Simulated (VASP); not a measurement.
Input of a VASP 6.6.1 run:

The input INCAR:

```
SYSTEM = B2W
PREC     = Accurate       ! precision mode
ENCUT    = 600            ! plane-wave cutoff, eV
EDIFF    = 1E-7           ! SCF threshold, eV
ISMEAR   = -1             ! smearing method
SIGMA    = 0.05           ! smearing width, eV
LREAL    = .False.        ! projectors in reciprocal space
LASPH    = .True.         ! aspherical terms in the spheres
NELM     = 80             ! most SCF steps
ALGO     = Normal         ! electronic algorithm
ISIF     = 3              ! what is computed and relaxed
LWAVE    = .False.        ! write WAVECAR
LCHARG   = .False.        ! write CHGCAR
METAGGA  = R2SCAN         ! meta-GGA
LMIXTAU  = .True.       
IBRION   = 2              ! ionic algorithm
NSW      = 60             ! ionic steps
EDIFFG   = -0.01          ! ionic threshold
```

The input KPOINTS:

```
regular mesh
0
Gamma
  8 8 8
  0 0 0
```

Contents of POSCAR:

```
B2W
1.0
    3.0200000000      0.0000000000      0.0000000000
   -1.5100000000      2.6153967194      0.0000000000
    0.0000000000      0.0000000000      3.0500000000
W B
1 2
Direct
    0.0000000000      0.0000000000      0.0000000000
    0.6666666667      0.3333333333      0.5000000000
    0.3333333333      0.6666666667      0.5000000000
```

Potentials or basis: VASP PAW PBE potentials, release 64 (W_sv, B).

Command:

```sh
$ cat potpaw_PBE.64/W_sv/POTCAR potpaw_PBE.64/B/POTCAR > POTCAR
$ mpirun -np 1 vasp_std > vasp.out
```

Estimate the relaxed cell.

a = 3.006 Å, b = 3.006 Å, c = 3.365 Å, α = 90.00°, β = 90.00°, γ = 120.00°.

Estimate the space group after relaxing (to 0.05 Å).

P6/mmm (No. 191).

The path:
```
step  energy change (eV)  largest force (eV/Å)  pressure (GPa)  volume (Å³)
   1              0.0000                0.0000           34.07        24.09
   2              0.3313                0.0000          -38.45        30.53
   3             -0.2318                0.0000           -2.83        26.40
   4             -0.2322                0.0000           -1.75        26.31
   5             -0.2650                0.0000           -0.28        26.23
   6             -0.2777                0.0000            1.62        26.14
   7             -0.2782                0.0000            2.14        26.12
   8             -0.2785                0.0000            2.71        26.10
   9             -0.2762                0.0000           -4.45        26.69
  10             -0.2807                0.0000           -0.36        26.34
  11             -0.2811                0.0000           -0.34        26.35
  12             -0.2812                0.0000           -0.33        26.36
  13             -0.2811                0.0000            0.68        26.28
  14             -0.2813                0.0000            0.03        26.33
```

Caveat: the PAW data sets were made with another functional, which shifts forces and pressure a little. Zero-point motion and thermal expansion aren't in these numbers.

Cost: the r2SCAN cell relaxation behind this (3 atoms in its input) took 5.3 min on one MPI rank of Intel Xeon 6975P-C (Granite Rapids). The host was shared with other jobs.
